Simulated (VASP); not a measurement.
The system is Ti2CS.

```
CELL_PARAMETERS angstrom
3.21000 0.00000 0.00000
-1.60500 2.77994 0.00000
0.00000 0.00000 11.20000
ATOMIC_POSITIONS crystal
Ti 0.33333 0.66667 0.09900
Ti 0.66667 0.33333 0.59900
Ti 0.33333 0.66667 0.40100
Ti 0.66667 0.33333 0.90100
C 0.00000 0.00000 0.00000
C 0.00000 0.00000 0.50000
S 0.66667 0.33333 0.25000
S 0.33333 0.66667 0.75000
```

```yaml
Program: VASP 6.6.1
Task: relaxation of cell and atoms
Functional: PBEsol
Potentials_or_basis: VASP PAW PBE potentials, release 64 (Ti_sv, C, S)
Cutoff: 600 eV
k_mesh: 15 × 15 × 4
Occupations: methfessel-paxton, width 0.1 eV
Spin: no spin polarisation
```

At the start: pressure -5.7 GPa; volume 12.49 Å³/atom.

How do energy, volume and symmetry change on relaxing?

Over 7 steps the energy falls by 7.9 meV/atom and the volume is 12.10 Å³/atom (-3.1 %); space group P6_3/mmc (No. 194, to 0.05 Å).

Step by step:
```csv
step,energy change (eV),largest force (eV/Å),pressure (GPa),volume (Å³)
1,0.0000,0.0529,-5.74,99.94
2,0.0135,0.3712,7.48,93.60
3,-0.0584,0.1991,0.10,96.87
4,-0.0584,0.2033,0.23,96.81
5,-0.0628,0.0424,0.08,96.69
6,-0.0629,0.0108,0.13,96.71
7,-0.0629,0.0055,-0.09,96.82
```

Final structure:
```cif
data_structure
_symmetry_space_group_name_H-M 'P 1'
_symmetry_Int_Tables_number 1
_cell_length_a 3.1669
_cell_length_b 3.1669
_cell_length_c 11.1475
_cell_angle_alpha 90.000
_cell_angle_beta 90.000
_cell_angle_gamma 120.000
_cell_volume 96.82
loop_
_atom_site_label
_atom_site_type_symbol
_atom_site_fract_x
_atom_site_fract_y
_atom_site_fract_z
_atom_site_occupancy
Ti1 Ti 0.33333 0.66667 0.09977 1
Ti2 Ti 0.66667 0.33333 0.59977 1
Ti3 Ti 0.33333 0.66667 0.40023 1
Ti4 Ti 0.66667 0.33333 0.90023 1
C1 C 0.00000 0.00000 0.00000 1
C2 C 0.00000 0.00000 0.50000 1
S1 S 0.66667 0.33333 0.25000 1
S2 S 0.33333 0.66667 0.75000 1
```

Caveat: the PAW data sets were made with another functional, which shifts forces and pressure a little.

The PBEsol cell relaxation behind this (8 atoms in its input) took 13 min of wall time on 2 MPI ranks of Intel Xeon Platinum 8375C (Ice Lake). Command: `mpirun -np 2 vasp_std > vasp.out`. The host was shared with other jobs.
